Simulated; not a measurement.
All-electron card of CdTe

```
Cd Te
1.0
     4.62467    0.00000    0.00000
    -2.31233    4.00508    0.00000
     0.00000    0.00000   10.49998
Cd Te
3 3
Direct
  0.00000 0.49363 0.66667
  0.50637 0.50637 0.00000
  0.49363 0.00000 0.33333
  0.00000 0.49712 0.16667
  0.50288 0.50288 0.50000
  0.49712 0.00000 0.83333
```

Atom numbers follow the list: Cd1, Cd2, Cd3, Te4, Te5, Te6.

The conventional cell has a = 4.625 Å, b = 4.625 Å, c = 10.500 Å, α = 90.00°, β = 90.00°, γ = 120.00°. Cd (atom 1) has 4 Te at 2.89 to 2.91 Å as nearest neighbours. Around Te (atom 4) lie 4 Cd at 2.89 to 2.91 Å.

Structure from Materials Project entry mp-1492 (possibly hypothetical), not relaxed further.

Spin–orbit coupling is left out, though it moves levels of the heavy atoms by tenths of an eV or more.

All numbers are computed: DFT, PBEsol, all-electron LAPW, scalar-relativistic; DFT, PBEsol, PAW with the program's default frozen-core files, scalar-relativistic.

For LAPW: a Γ-centred 9×9×4 k mesh, Fermi–Dirac smearing of 0.03 eV, basis error target 0.5 meV/atom, no spin polarisation. PAW takes a cutoff of 420 eV at this cell (files made with PBE, cores remade for this functional). The runs share mesh, smearing and spin set-up. Values come from LAPW unless marked.

```
Largest force                                     : 0.011 eV/Å on Te4
Pressure at this cell                             : -2.67 GPa
Stress xx, yy, zz (compression positive)          : -2.56, -2.56, -2.89 GPa
Band gap                                          : none at this level of theory (metallic, semimetallic, or a small gap that the functional closes)
Density of states at the Fermi level (0.2 eV bin) : 0.02 states/eV per cell
Volume per atom                                   : 32.41 Å³
```

(1) Give the computed value. Bader charges (from the PAW run).

(2) Löwdin charges (with 0.64 e of the cell spilling out of the atomic basis, so their sizes and signs hang on that basis): what does the calculation give?

Answers

(1) Cd1 +0.50, Te4 -0.50 e.

(2) Cd1 1.09, Te4 -0.88 e.

Cost: of two timed runs behind this (inputs of 6 atoms), the shorter needed 38 s of wall time and the longer 1.8 min, on 2 threads of Intel Xeon Platinum 8559C (Emerald Rapids). Launch command: `dft run input.yaml --threads 2 --pin off --max-ram 8192MiB --backend cpu --events-out ev --progress --plain --runs-dir out`. The hosts were shared, and the program was a development build.
